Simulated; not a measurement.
**V$_{2}$O$_{3}$: predicting SCF behaviour**

V$_{2}$O$_{3}$ is taken as an experimental structure (space group R-3c), 10 atoms in the cell. Sizeable forces remain on the atoms, so the positions aren't those of the computed minimum. Source: COD entry 1537656; the sample's temperature and pressure aren't taken into account, and it need not be the stable phase.

```xyz
10
Lattice="2.4709 1.4266 4.6634 -2.4709 1.4266 4.6634 0.0000 -2.8532 4.6634" Properties=species:S:1:pos:R:3 pbc="T T T"
O     1.7296    0.1427    8.1610
O    -0.9884    1.4266    8.1610
O    -0.7413   -1.5692    8.1610
O    -1.7296   -0.1427    5.8293
O     0.9884   -1.4266    5.8293
O     0.7413    1.5692    5.8293
V     0.0000    0.0000    4.8966
V     0.0000    0.0000    2.0985
V     0.0000    0.0000    9.0937
V     0.0000    0.0000   11.8917
```

Site labels below count the atoms in this order, from 1.

These are results of DFT, PBEsol, PAW, plane waves, scalar-relativistic, not measurements.

```yaml
Plane-wave_cutoff: 420 eV
k-point_mesh: 4×4×4 (Γ-centred)
Occupations: Fermi–Dirac smearing, 0.05 eV
Valence_electrons: 88
Spin: collinear, starting moments V7 2.00, V8 -2.00, V9 -2.00, V10 2.00 μB
```

The total moment includes the space between the atomic spheres.

The starting density is a sum of atomic densities. β is the mixing step of the charge; the magnetisation has a step of its own, which the program sets unless it is named.

A semilocal functional without U tends to delocalise d and f electrons, and can give a metal where the real compound is an insulator. Only one magnetic start was run, with no search, so the state need not be the lowest.

Default run: converged in 17 iterations, antiferromagnetic, site moments V7 1.15, V8 -1.15, V9 -1.15, V10 1.15 μB, total 0.00 μB per cell, no gap on the k-mesh. The search for lower states is off, and runs that name a mixer don't switch to direct minimisation.

Question: Change to Broyden, β 0.5, preconditioner LDOS (limit 100 iterations). Does it converge, and to what?

Answer: Converged in 11 iterations: the same free energy.

Question: Outcome with cold smearing, width 0.15 eV (limit 100 iterations)?

Answer: Converged in 17 iterations: free energy shifted by +4.2 meV/atom, zero-width estimate shifted by -0.1 meV/atom, forces change by up to 0.011 eV/Å, pressure -5.8 GPa against -5.7.

Question: Outcome with Anderson, β 0.02, history 8, no preconditioner (limit 100 iterations)?

Answer: Converged in 39 iterations: the same free energy.

Question: Change to linear mixing, β 0.05, no preconditioner (limit 100 iterations). Does it converge, and to what?

Answer: Not converged after 100 iterations. 

Question: What happens with Broyden, β 0.9, history 16, no preconditioner (limit 100 iterations)?

Answer: Converged in 23 iterations: the same free energy.

Question: Rank these settings by the iterations they needed, fewest first.
A. Broyden, β 0.5, preconditioner LDOS
B. Broyden, β 0.3, preconditioner LDOS
C. Broyden, β 0.9, history 16, no preconditioner
D. default SCF settings
E. Anderson, β 0.8, history 12, no preconditioner

Answer: A (11), B (14), D (17), C (23), E (33).

Launched as:
```sh
dft run input.yaml --threads 2 --pin off --max-ram 5120MiB --backend cpu --events-out ev --progress --plain --runs-dir out
```

Machine: 2 threads of Arm Neoverse V2, on a shared host.

Question: About how long does the default run take there, and how much memory does it need?

Answer: 17 s, 0.44 GiB (17 iterations, 13 k-points after symmetry).
